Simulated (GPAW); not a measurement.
# Co (Fd-3m) in GPAW: further runs

Runs on Co. Level: PBEsol. Tasks: relaxation of cell and atoms.

All numbers are computed with GPAW 26.7.0; they aren't measurements. Logs are shortened: lines on timing, memory, paths and dates and some standing lists are left out, and cuts for length are marked. The log counts tension as positive stress, the text compression.

## (1) The crystal as given

It takes space group Fd-3m (No. 227, cubic). The conventional cell has a = 6.435 Å, b = 6.435 Å, c = 6.435 Å, α = 90.00°, β = 90.00°, γ = 90.00°. Co (site symmetry -3m) is surrounded by 6 Co at 2.28 Å. Co (site symmetry -43m) is surrounded by 16 Co at 2.67 to 2.79 Å.

This isn't the form of Co at room conditions, which is hcp.

## (2) Relaxation of cell and atoms, PBEsol, collinear spin, ferromagnetic start, target pressure 20 GPa, at which the enthalpy is minimised

run.py reads:

```python
from ase import Atoms
from ase.filters import FrechetCellFilter
from ase.io import write
from ase.optimize import BFGS
from ase.units import GPa
from gpaw import GPAW, PW, setup_paths

setup_paths.insert(0, '.')

atoms = Atoms(['Co', 'Co', 'Co', 'Co', 'Co', 'Co'],
              cell=[[0.0, 3.21737176, 3.21737176],
                    [3.21737176, 0.0, 3.21737176],
                    [3.21737176, 3.21737176, 0.0]],
              scaled_positions=[[0.125, 0.125, 0.125],
                                [0.625, 0.125, 0.125],
                                [0.125, 0.625, 0.125],
                                [0.125, 0.125, 0.625],
                                [0.5, 0.5, 0.5],
                                [0.75, 0.75, 0.75]],
              pbc=True)
atoms.set_initial_magnetic_moments([2.0, 2.0, 2.0, 2.0, 2.0, 2.0])

calc = GPAW(mode=PW(600),
            xc='PBEsol',
            kpts={'size': (5, 5, 5), 'gamma': True},
            occupations={'name': 'fermi-dirac', 'width': 0.05},
            nbands=53,
            convergence={'density': 1e-05, 'forces': 0.0001},
            maxiter=150,
            txt='gpaw.txt')
atoms.calc = calc
opt = BFGS(FrechetCellFilter(atoms, scalar_pressure=20 * GPa), trajectory='relax.traj', logfile='-')
done = opt.run(fmax=0.02, steps=60)
calc.write('gs.gpw')
write('result.traj', atoms)
print('Converged:', done)
print('Cell:', atoms.cell.cellpar().round(4))
print('Volume:', round(atoms.get_volume(), 4))
print(atoms.get_scaled_positions().round(5))
```

Potentials or basis: PAW data sets generated in the run's folder for this functional, pw.

Launch:

```
gpaw-setup -f PBEsol Co
OMP_NUM_THREADS=1 python run.py
```

gpaw.txt:

```text
__  _  _
 | _ |_)|_||  |
 |__||  | ||/\| - 26.7.0

Input parameters:
  mode=PW(ecut=600.0),
  convergence={'density': 1e-05, 'forces': 0.0001},
  kpts=MonkhorstPack(size=(5, 5, 5), gamma=True),
  maxiter=150,
  nbands=53,
  occupations=Occupations(name='fermi-dirac', width=0.05),
  xc=XC(name='PBEsol')

Diagonalizing LCAO Hamiltonian
Converting LCAO to pw mode

                    Co

               Co
        Co
           Co
            Co
       Co

Atoms  # Å, Bohr magnetons
|   | symbol |        x |        y |        z |    initial magnetic moments |
|---|--------|----------|----------|----------|-----------------------------|
| 0 |     Co | 0.804343 | 0.804343 | 0.804343 | ( 0.0000,  0.0000,  2.0000) |
| 1 |     Co | 0.804343 | 2.413029 | 2.413029 | ( 0.0000,  0.0000,  2.0000) |
| 2 |     Co | 2.413029 | 0.804343 | 2.413029 | ( 0.0000,  0.0000,  2.0000) |
| 3 |     Co | 2.413029 | 2.413029 | 0.804343 | ( 0.0000,  0.0000,  2.0000) |
| 4 |     Co | 3.217372 | 3.217372 | 3.217372 | ( 0.0000,  0.0000,  2.0000) |
| 5 |     Co | 4.826058 | 4.826058 | 4.826058 | ( 0.0000,  0.0000,  2.0000) |

Unit cell  # Å
| periodic |        x |        y |        z |  lengths |    angles |
|----------|----------|----------|----------|----------|-----------|
|      yes | 0.000000 | 3.217372 | 3.217372 | 4.550051 | 60.000000 |
|      yes | 3.217372 | 0.000000 | 3.217372 | 4.550051 | 60.000000 |
|      yes | 3.217372 | 3.217372 | 0.000000 | 4.550051 | 60.000000 |

Number of symmetries: 24
Symmetry operations  # r_c * U_cc + t_c -> r_c
|    | kind |            matrix            |
|----|------|------------------------------|
|  0 |  E   |  1, 0, 0,  0, 1, 0,  0, 0, 1 |
|  1 |  σ   |  1, 0, 0,  0, 0, 1,  0, 1, 0 |
|  2 |  σ   |  1, 0,-1,  0, 1,-1,  0, 0,-1 |
|  3 |  C3  |  1, 0,-1,  0, 0,-1,  0, 1,-1 |
|  4 |  C3  |  1,-1, 0,  0,-1, 1,  0,-1, 0 |
|  5 |  σ   |  1,-1, 0,  0,-1, 0,  0,-1, 1 |
|  6 |  σ   |  0, 1, 0,  1, 0, 0,  0, 0, 1 |
|  7 |  C3  |  0, 1, 0,  0, 0, 1,  1, 0, 0 |
|  8 |  C2  |  0, 1,-1,  1, 0,-1,  0, 0,-1 |
|  9 |  S4  |  0, 1,-1,  0, 0,-1,  1, 0,-1 |
| 10 |  C3  |  0, 0, 1,  1, 0, 0,  0, 1, 0 |
| 11 |  σ   |  0, 0, 1,  0, 1, 0,  1, 0, 0 |
| 12 |  S4  |  0, 0,-1,  1, 0,-1,  0, 1,-1 |
| 13 |  C3  |  0, 0,-1,  0, 1,-1,  1, 0,-1 |
| 14 |  S4  |  0,-1, 1,  1,-1, 0,  0,-1, 0 |
| 15 |  C2  |  0,-1, 1,  0,-1, 0,  1,-1, 0 |
| 16 |  C3  |  0,-1, 0,  1,-1, 0,  0,-1, 1 |
| 17 |  S4  |  0,-1, 0,  0,-1, 1,  1,-1, 0 |
| 18 |  S4  | -1, 1, 0, -1, 0, 1, -1, 0, 0 |
| 19 |  C3  | -1, 1, 0, -1, 0, 0, -1, 0, 1 |
| 20 |  C3  | -1, 0, 1, -1, 1, 0, -1, 0, 0 |
| 21 |  S4  | -1, 0, 1, -1, 0, 0, -1, 1, 0 |
| 22 |  σ   | -1, 0, 0, -1, 1, 0, -1, 0, 1 |
| 23 |  C2  | -1, 0, 0, -1, 0, 1, -1, 1, 0 |
[... 206 lines left out ...]
                    Co

               Co
        Co
           Co
            Co
       Co

Atoms  # Å, Bohr magnetons
|   | symbol |        x |        y |        z |    initial magnetic moments |
|---|--------|----------|----------|----------|-----------------------------|
| 0 |     Co | 0.801612 | 0.801612 | 0.801612 | ( 0.0000,  0.0000,  1.8031) |
| 1 |     Co | 0.801612 | 2.404836 | 2.404836 | ( 0.0000,  0.0000,  1.8031) |
| 2 |     Co | 2.404836 | 0.801612 | 2.404836 | ( 0.0000,  0.0000,  1.8031) |
| 3 |     Co | 2.404836 | 2.404836 | 0.801612 | ( 0.0000,  0.0000,  1.8031) |
| 4 |     Co | 3.206448 | 3.206448 | 3.206448 | ( 0.0000,  0.0000,  1.8354) |
| 5 |     Co | 4.809672 | 4.809672 | 4.809672 | ( 0.0000,  0.0000,  1.8354) |

Unit cell  # Å
| periodic |         x |        y |         z |  lengths |    angles |
|----------|-----------|----------|-----------|----------|-----------|
|      yes | -0.000000 | 3.206448 |  3.206448 | 4.534602 | 60.000000 |
|      yes |  3.206448 | 0.000000 |  3.206448 | 4.534602 | 60.000000 |
|      yes |  3.206448 | 3.206448 | -0.000000 | 4.534602 | 60.000000 |

Number of symmetries: 24
Symmetry operations  # r_c * U_cc + t_c -> r_c
|    | kind |            matrix            |
|----|------|------------------------------|
|  0 |  E   |  1, 0, 0,  0, 1, 0,  0, 0, 1 |
|  1 |  σ   |  1, 0, 0,  0, 0, 1,  0, 1, 0 |
|  2 |  σ   |  1, 0,-1,  0, 1,-1,  0, 0,-1 |
|  3 |  C3  |  1, 0,-1,  0, 0,-1,  0, 1,-1 |
|  4 |  C3  |  1,-1, 0,  0,-1, 1,  0,-1, 0 |
|  5 |  σ   |  1,-1, 0,  0,-1, 0,  0,-1, 1 |
|  6 |  σ   |  0, 1, 0,  1, 0, 0,  0, 0, 1 |
|  7 |  C3  |  0, 1, 0,  0, 0, 1,  1, 0, 0 |
|  8 |  C2  |  0, 1,-1,  1, 0,-1,  0, 0,-1 |
|  9 |  S4  |  0, 1,-1,  0, 0,-1,  1, 0,-1 |
| 10 |  C3  |  0, 0, 1,  1, 0, 0,  0, 1, 0 |
| 11 |  σ   |  0, 0, 1,  0, 1, 0,  1, 0, 0 |
| 12 |  S4  |  0, 0,-1,  1, 0,-1,  0, 1,-1 |
| 13 |  C3  |  0, 0,-1,  0, 1,-1,  1, 0,-1 |
| 14 |  S4  |  0,-1, 1,  1,-1, 0,  0,-1, 0 |
| 15 |  C2  |  0,-1, 1,  0,-1, 0,  1,-1, 0 |
| 16 |  C3  |  0,-1, 0,  1,-1, 0,  0,-1, 1 |
| 17 |  S4  |  0,-1, 0,  0,-1, 1,  1,-1, 0 |
| 18 |  S4  | -1, 1, 0, -1, 0, 1, -1, 0, 0 |
| 19 |  C3  | -1, 1, 0, -1, 0, 0, -1, 0, 1 |
| 20 |  C3  | -1, 0, 1, -1, 1, 0, -1, 0, 0 |
| 21 |  S4  | -1, 0, 1, -1, 0, 0, -1, 1, 0 |
| 22 |  σ   | -1, 0, 0, -1, 1, 0, -1, 0, 1 |
| 23 |  C2  | -1, 0, 0, -1, 0, 1, -1, 1, 0 |
[... 203 lines left out ...]
                   Co

              Co
        Co
           Co
            Co
       Co

Atoms  # Å, Bohr magnetons
|   | symbol |        x |        y |        z |    initial magnetic moments |
|---|--------|----------|----------|----------|-----------------------------|
| 0 |     Co | 0.781611 | 0.781611 | 0.781611 | ( 0.0000,  0.0000,  1.7926) |
| 1 |     Co | 0.781611 | 2.344832 | 2.344832 | ( 0.0000,  0.0000,  1.7926) |
| 2 |     Co | 2.344832 | 0.781611 | 2.344832 | ( 0.0000,  0.0000,  1.7926) |
| 3 |     Co | 2.344832 | 2.344832 | 0.781611 | ( 0.0000,  0.0000,  1.7926) |
| 4 |     Co | 3.126442 | 3.126442 | 3.126442 | ( 0.0000,  0.0000,  1.8219) |
| 5 |     Co | 4.689663 | 4.689663 | 4.689663 | ( 0.0000,  0.0000,  1.8219) |

Unit cell  # Å
| periodic |         x |         y |         z |  lengths |    angles |
|----------|-----------|-----------|-----------|----------|-----------|
|      yes | -0.000000 |  3.126442 |  3.126442 | 4.421457 | 60.000000 |
|      yes |  3.126442 | -0.000000 |  3.126442 | 4.421457 | 60.000000 |
|      yes |  3.126442 |  3.126442 | -0.000000 | 4.421457 | 60.000000 |

Number of symmetries: 24
Symmetry operations  # r_c * U_cc + t_c -> r_c
|    | kind |            matrix            |
|----|------|------------------------------|
|  0 |  E   |  1, 0, 0,  0, 1, 0,  0, 0, 1 |
|  1 |  σ   |  1, 0, 0,  0, 0, 1,  0, 1, 0 |
|  2 |  σ   |  1, 0,-1,  0, 1,-1,  0, 0,-1 |
|  3 |  C3  |  1, 0,-1,  0, 0,-1,  0, 1,-1 |
|  4 |  C3  |  1,-1, 0,  0,-1, 1,  0,-1, 0 |
|  5 |  σ   |  1,-1, 0,  0,-1, 0,  0,-1, 1 |
|  6 |  σ   |  0, 1, 0,  1, 0, 0,  0, 0, 1 |
|  7 |  C3  |  0, 1, 0,  0, 0, 1,  1, 0, 0 |
|  8 |  C2  |  0, 1,-1,  1, 0,-1,  0, 0,-1 |
|  9 |  S4  |  0, 1,-1,  0, 0,-1,  1, 0,-1 |
| 10 |  C3  |  0, 0, 1,  1, 0, 0,  0, 1, 0 |
| 11 |  σ   |  0, 0, 1,  0, 1, 0,  1, 0, 0 |
| 12 |  S4  |  0, 0,-1,  1, 0,-1,  0, 1,-1 |
| 13 |  C3  |  0, 0,-1,  0, 1,-1,  1, 0,-1 |
| 14 |  S4  |  0,-1, 1,  1,-1, 0,  0,-1, 0 |
| 15 |  C2  |  0,-1, 1,  0,-1, 0,  1,-1, 0 |
| 16 |  C3  |  0,-1, 0,  1,-1, 0,  0,-1, 1 |
| 17 |  S4  |  0,-1, 0,  0,-1, 1,  1,-1, 0 |
| 18 |  S4  | -1, 1, 0, -1, 0, 1, -1, 0, 0 |
| 19 |  C3  | -1, 1, 0, -1, 0, 0, -1, 0, 1 |
| 20 |  C3  | -1, 0, 1, -1, 1, 0, -1, 0, 0 |
| 21 |  S4  | -1, 0, 1, -1, 0, 0, -1, 1, 0 |
| 22 |  σ   | -1, 0, 0, -1, 1, 0, -1, 0, 1 |
| 23 |  C2  | -1, 0, 0, -1, 0, 1, -1, 1, 0 |
[... 211 lines left out ...]
                   Co

              Co
        Co
           Co
            Co
       Co

Atoms  # Å, Bohr magnetons
|   | symbol |        x |        y |        z |    initial magnetic moments |
|---|--------|----------|----------|----------|-----------------------------|
| 0 |     Co | 0.782377 | 0.782377 | 0.782377 | ( 0.0000,  0.0000,  1.6246) |
| 1 |     Co | 0.782377 | 2.347130 | 2.347130 | ( 0.0000,  0.0000,  1.6246) |
| 2 |     Co | 2.347130 | 0.782377 | 2.347130 | ( 0.0000,  0.0000,  1.6246) |
| 3 |     Co | 2.347130 | 2.347130 | 0.782377 | ( 0.0000,  0.0000,  1.6246) |
| 4 |     Co | 3.129507 | 3.129507 | 3.129507 | ( 0.0000,  0.0000,  1.7235) |
| 5 |     Co | 4.694261 | 4.694261 | 4.694261 | ( 0.0000,  0.0000,  1.7235) |

Unit cell  # Å
| periodic |         x |         y |        z |  lengths |    angles |
|----------|-----------|-----------|----------|----------|-----------|
|      yes | -0.000000 |  3.129507 | 3.129507 | 4.425791 | 60.000000 |
|      yes |  3.129507 | -0.000000 | 3.129507 | 4.425791 | 60.000000 |
|      yes |  3.129507 |  3.129507 | 0.000000 | 4.425791 | 60.000000 |

Number of symmetries: 24
Symmetry operations  # r_c * U_cc + t_c -> r_c
|    | kind |            matrix            |
|----|------|------------------------------|
|  0 |  E   |  1, 0, 0,  0, 1, 0,  0, 0, 1 |
|  1 |  σ   |  1, 0, 0,  0, 0, 1,  0, 1, 0 |
|  2 |  σ   |  1, 0,-1,  0, 1,-1,  0, 0,-1 |
|  3 |  C3  |  1, 0,-1,  0, 0,-1,  0, 1,-1 |
|  4 |  C3  |  1,-1, 0,  0,-1, 1,  0,-1, 0 |
|  5 |  σ   |  1,-1, 0,  0,-1, 0,  0,-1, 1 |
|  6 |  σ   |  0, 1, 0,  1, 0, 0,  0, 0, 1 |
|  7 |  C3  |  0, 1, 0,  0, 0, 1,  1, 0, 0 |
|  8 |  C2  |  0, 1,-1,  1, 0,-1,  0, 0,-1 |
|  9 |  S4  |  0, 1,-1,  0, 0,-1,  1, 0,-1 |
| 10 |  C3  |  0, 0, 1,  1, 0, 0,  0, 1, 0 |
| 11 |  σ   |  0, 0, 1,  0, 1, 0,  1, 0, 0 |
| 12 |  S4  |  0, 0,-1,  1, 0,-1,  0, 1,-1 |
| 13 |  C3  |  0, 0,-1,  0, 1,-1,  1, 0,-1 |
| 14 |  S4  |  0,-1, 1,  1,-1, 0,  0,-1, 0 |
| 15 |  C2  |  0,-1, 1,  0,-1, 0,  1,-1, 0 |
| 16 |  C3  |  0,-1, 0,  1,-1, 0,  0,-1, 1 |
| 17 |  S4  |  0,-1, 0,  0,-1, 1,  1,-1, 0 |
| 18 |  S4  | -1, 1, 0, -1, 0, 1, -1, 0, 0 |
| 19 |  C3  | -1, 1, 0, -1, 0, 0, -1, 0, 1 |
| 20 |  C3  | -1, 0, 1, -1, 1, 0, -1, 0, 0 |
| 21 |  S4  | -1, 0, 1, -1, 0, 0, -1, 1, 0 |
| 22 |  σ   | -1, 0, 0, -1, 1, 0, -1, 0, 1 |
| 23 |  C2  | -1, 0, 0, -1, 0, 1, -1, 1, 0 |
[... 182 lines left out ...]
No gap
No difference between direct/indirect transitions

Stress tensor  # eV/Ang^3
|         x |         y |         z |
|-----------|-----------|-----------|
| -0.124467 | -0.000000 | -0.000000 |
| -0.000000 | -0.124467 | -0.000000 |
| -0.000000 | -0.000000 | -0.124467 |

Forces  # eV/Ang
|        x |        y |        z |
|----------|----------|----------|
| -0.00001 | -0.00001 | -0.00001 |  # Co   0
| -0.00001 |  0.00001 |  0.00001 |  # Co   1
|  0.00001 | -0.00001 |  0.00001 |  # Co   2
|  0.00001 |  0.00001 | -0.00001 |  # Co   3
| -0.00000 |  0.00000 |  0.00000 |  # Co   4
|  0.00000 |  0.00000 |  0.00000 |  # Co   5

# Writing to gs.gpw (mode='')
```

It took 5.5 min on 1 thread of Arm Neoverse V2, shared host; peak memory 0.27 GiB.

What came out:

```
Free energy                                            : -52.0373 eV
Relaxed volume                                         : 10.22 Å³/atom
Relaxed cell                                           : a = 4.426 Å, b = 4.426 Å, c = 4.426 Å, α = 60.00°, β = 60.00°, γ = 60.00°
Space group after relaxing (to 0.05 Å)                 : Fd-3m (No. 227)
Energy change on relaxing (the enthalpy is what falls) : +59.9 meV/atom
Ionic steps                                            : 4
Pressure after relaxing                                : 19.9 GPa
Band gap on the k mesh                                 : none (metal or under the smearing width)
Net moment                                             : 9.72 μB per cell
Site moments                                           : Co +1.64, +1.73 μB
```

The path:
```
step  energy change (eV)  largest force (eV/Å)  pressure (GPa)  volume (Å³)
   1              0.0000                0.0000           -0.62        66.61
   2              0.0079                0.0000            1.64        65.93
   3              0.3829                0.0000           20.80        61.12
   4              0.3595                0.0000           19.94        61.30
```

Final structure:
```cif
data_structure
_symmetry_space_group_name_H-M 'P 1'
_symmetry_Int_Tables_number 1
_cell_length_a 4.4258
_cell_length_b 4.4258
_cell_length_c 4.4258
_cell_angle_alpha 60.000
_cell_angle_beta 60.000
_cell_angle_gamma 60.000
_cell_volume 61.30
loop_
_atom_site_label
_atom_site_type_symbol
_atom_site_fract_x
_atom_site_fract_y
_atom_site_fract_z
_atom_site_occupancy
Co1 Co 0.12500 0.12500 0.12500 1
Co2 Co 0.62500 0.12500 0.12500 1
Co3 Co 0.12500 0.62500 0.12500 1
Co4 Co 0.12500 0.12500 0.62500 1
Co5 Co 0.50000 0.50000 0.50000 1
Co6 Co 0.75000 0.75000 0.75000 1
```

Caveat: each step starts from the last one's moments, so a moment once lost doesn't come back; the real-space grid changes only in steps as the cell moves.

## (3) Relaxation of cell and atoms, PBEsol, collinear spin, ferromagnetic start, target pressure 30 GPa, at which the enthalpy is minimised

run.py, as its differences from that of step 2:

```diff
@@ -31,3 +31,3 @@
 atoms.calc = calc
-opt = BFGS(FrechetCellFilter(atoms, scalar_pressure=20 * GPa), trajectory='relax.traj', logfile='-')
+opt = BFGS(FrechetCellFilter(atoms, scalar_pressure=30 * GPa), trajectory='relax.traj', logfile='-')
 done = opt.run(fmax=0.02, steps=60)
```

Potentials or basis: PAW data sets generated in the run's folder for this functional, pw.

Launch:

```
gpaw-setup -f PBEsol Co
OMP_NUM_THREADS=1 python run.py
```

Wall time 5 min (1 thread of Arm Neoverse V2, shared host); peak memory 0.26 GiB.

It converged, with:

| Item | Value |
| --- | --- |
| Free energy | -51.6861 eV |
| Relaxed volume | 9.86 Å³/atom |
| Relaxed cell | a = 4.374 Å, b = 4.374 Å, c = 4.374 Å, α = 60.00°, β = 60.00°, γ = 60.00° |
| Space group after relaxing (to 0.05 Å) | Fd-3m (No. 227) |
| Energy change on relaxing (the enthalpy is what falls) | +119.2 meV/atom |
| Ionic steps | 4 |
| Pressure after relaxing | 30.0 GPa |
| Band gap on the k mesh | none (metal or under the smearing width) |
| Net moment | 8.93 μB per cell |
| Site moments | Co +1.47, +1.65 μB |

The path:
| step | energy change (eV) | largest force (eV/Å) | pressure (GPa) | volume (Å³) |
| --- | --- | --- | --- | --- |
| 1 | 0.0000 | 0.0000 | -0.62 | 66.61 |
| 2 | 0.0171 | 0.0000 | 2.72 | 65.61 |
| 3 | 0.6795 | 0.0000 | 29.09 | 59.36 |
| 4 | 0.7150 | 0.0000 | 29.95 | 59.18 |

Final structure:
```
Co
1.0
     0.00000    3.09299    3.09299
     3.09299    0.00000    3.09299
     3.09299    3.09299    0.00000
Co
6
Direct
  0.12500 0.12500 0.12500
  0.62500 0.12500 0.12500
  0.12500 0.62500 0.12500
  0.12500 0.12500 0.62500
  0.50000 0.50000 0.50000
  0.75000 0.75000 0.75000
```

Levels at points of the mesh, in eV from the Fermi level:
Spin up:
```
           k point  band 29  band 30  band 31  band 32  band 33  band 34
(0.00, 0.00, 0.00)     0.26     0.26     0.26     1.32     3.05     3.05
```
Spin down:
```csv
k point,band 20,band 21,band 22,band 23,band 24,band 25
"(0.00, 0.00, 0.00)",-0.72,0.06,0.06,0.06,0.60,0.60
```

Caveat: each step starts from the last one's moments, so a moment once lost doesn't come back; the real-space grid changes only in steps as the cell moves.
